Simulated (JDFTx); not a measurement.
# TaRu: equation of state with PBEsol

TaRu:

```
Ta Ru
1.0
     3.18700    0.00000    0.00000
     0.00000    3.18700    0.00000
     0.00000    0.00000    3.18700
Ta Ru
1 1
Direct
  0.50000 0.50000 0.50000
  0.00000 0.00000 0.00000
```

- Program: JDFTx 1.7.0 (patched build)
- Task: equation of state
- Functional: PBEsol
- Potentials or basis: PseudoDojo-SR-PBEsol-0.4.1-standard with smoothed tails
- Cutoff: 1143 eV
- Density cutoff: 9143 eV
- k mesh: 8 × 8 × 8
- Occupations: fermi-dirac, width 0.05 eV
- Spin: no spin polarisation

```json
{
 "Equilibrium volume": "15.51 Å³/atom",
 "Bulk modulus": "271 GPa",
 "Pressure derivative of the bulk modulus": "4.4"
}
```

Energy against volume, from the lowest point:
| volume (Å³/atom) | energy (meV/atom) |
| --- | --- |
| 15.214 | 5.07 |
| 15.538 | 0.00 |
| 15.861 | 6.28 |
| 16.185 | 22.72 |
| 16.509 | 48.26 |
| 16.833 | 81.93 |
| 17.156 | 122.87 |

The run has no spin-orbit coupling, so splittings on Ta are missing.
